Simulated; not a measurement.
# Structures of CdH$_{2}$O$_{2}$: which is lowest?

Plane-wave DFT with scalar-relativistic PAW potentials, cutoff 420 eV, Γ-centred meshes chosen by cell and gap, Gaussian smearing with energies taken to zero width. Every cell was relaxed (cell and atoms) in a run of its own, within the symmetry of its start. Functional: PBE+D3(BJ).

Relaxed structures (starts from databases or built by putting these elements on another compound's sites):
A. P-3m1, 5 atoms in the computed cell, a = 3.546 Å, c = 4.601 Å; sites (symmetry × multiplicity) Cd -3m. × 1, H 3m. × 2, O 3m. × 2; start: database
B. Cm, 10 atoms in the computed cell, a = 6.633 Å, b = 10.192 Å, c = 3.456 Å, β = 120.4°; sites (symmetry × multiplicity) Cd 1 × 4, H 1 × 4 + m × 2 + m × 2, O 1 × 4 + m × 2 + m × 2; start: database

Q: Rank them by energy. Could pressure change the order?

A:
```csv
structure,group,E − E(lowest) (meV/atom),V (Å³/atom),gap on mesh (eV)
B,Cm,0.0,10.08,1.73
A,P-3m1,12.0,10.02,1.70
```

B is lowest, 12 meV/atom under A. The two lowest differ in volume by under 3 %, too little for a first-order estimate of what pressure does to that pair (other pairs aren't weighed here); with rigid cells even 3 % in favour of the higher one would need about 6 GPa. Other structures may lie lower than all of these, and vibrations aren't counted.

Timing: of two timed runs behind this (PBE+D3(BJ) cell relaxation; inputs of 5 to 10 atoms), the shorter took 8.4 s of wall time and the longer 72 s, on 2 threads of Arm Neoverse V2 or Intel Xeon Platinum 8488C (Sapphire Rapids). Launch command: `dft run input.yaml --threads 2 --pin off --max-ram 5120MiB --backend cpu --events-out ev --progress --plain --runs-dir out`. The hosts were shared with other jobs. The program was a development build.
